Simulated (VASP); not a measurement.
Write the native input for VASP 6.6.1 that does the following.

```yaml
Task: relaxation of cell and atoms
Functional: RPBE
Dispersion: D4
Potentials_or_basis: VASP PAW PBE potentials, release 64 (Pt, Mn_pv)
Cutoff: 600 eV
k_mesh: 9 × 9 × 7
Occupations: fermi-dirac, width 0.05 eV
Spin: collinear spin, ferromagnetic start
Starting_moments: "[0.0, 4.0] μB"
Further_INCAR_settings: ALGO = Normal; EDIFF = 1e-06; IBRION = 2; EDIFFG = -0.01; NSW = 40; ISIF = 3
```

The structure of MnPt lies in POSCAR:

```
MnPt
1.0
    2.8300000000      0.0000000000      0.0000000000
    0.0000000000      2.8300000000      0.0000000000
    0.0000000000      0.0000000000      3.6600000000
Pt Mn
1 1
Direct
    0.5000000000      0.5000000000      0.5000000000
    0.0000000000      0.0000000000      0.0000000000
```

The input as run:

INCAR

```
PREC     = Accurate       # precision mode
ENCUT    = 600            # plane-wave cutoff, eV
EDIFF    = 1E-6           # SCF threshold, eV
ISMEAR   = -1             # smearing method
SIGMA    = 0.05           # smearing width, eV
LREAL    = F              # projectors in reciprocal space
LASPH    = T              # aspherical terms in the spheres
NELM     = 100            # most SCF steps
ALGO     = Normal         # electronic algorithm
ISIF     = 3              # what is computed and relaxed
LWAVE    = F              # write WAVECAR
LCHARG   = F              # write CHGCAR
ISPIN    = 2              # spin polarisation
MAGMOM   = 0 4            # initial moments
LORBIT   = 11             # projections on sites
LMAXMIX  = 4              # l up to which the mixer works
GGA      = RP             # functional
IVDW     = 13             # dispersion correction
IBRION   = 2              # ionic algorithm
NSW      = 40             # ionic steps
EDIFFG   = -0.01          # ionic threshold
```

KPOINTS

```
Automatic mesh
0
Gamma
  9 9 7
```

Potentials or basis: VASP PAW PBE potentials, release 64 (Pt, Mn_pv).

Run with:

```console
$ cat potpaw_PBE.64/Pt/POTCAR potpaw_PBE.64/Mn_pv/POTCAR > POTCAR
$ mpirun -np 1 vasp_std > vasp.out
```

It gave:

| Item | Value |
| --- | --- |
| Relaxed volume | 14.73 Å³/atom |
| Relaxed cell | a = 2.931 Å, b = 2.931 Å, c = 3.430 Å, α = 90.00°, β = 90.00°, γ = 90.00° |
| Space group after relaxing (to 0.05 Å) | P4/mmm (No. 123) |
| Energy gained by relaxing | 21.1 meV/atom |
| Ionic steps | 8 |
| Pressure after relaxing | 0.1 GPa |
| Band gap on the k mesh | none (metal or under the smearing width) |
| Net moment | 4.43 μB per cell |
| Site moments | Pt +0.40; Mn +3.88 μB |
| Valence electrons inside the program's atomic spheres | Pt 9.38; Mn 11.51 |
| Dispersion energy per atom | -0.966 eV |

Caveat: the PAW data sets were made with another functional, which shifts forces and pressure a little; pairwise dispersion overbinds metals, which lowers pressure and volume.

It took 3 min on 1 thread of Intel(R) Xeon(R) 6975P-C (Granite Rapids), with other jobs on the host, peak memory 0.19 GiB.
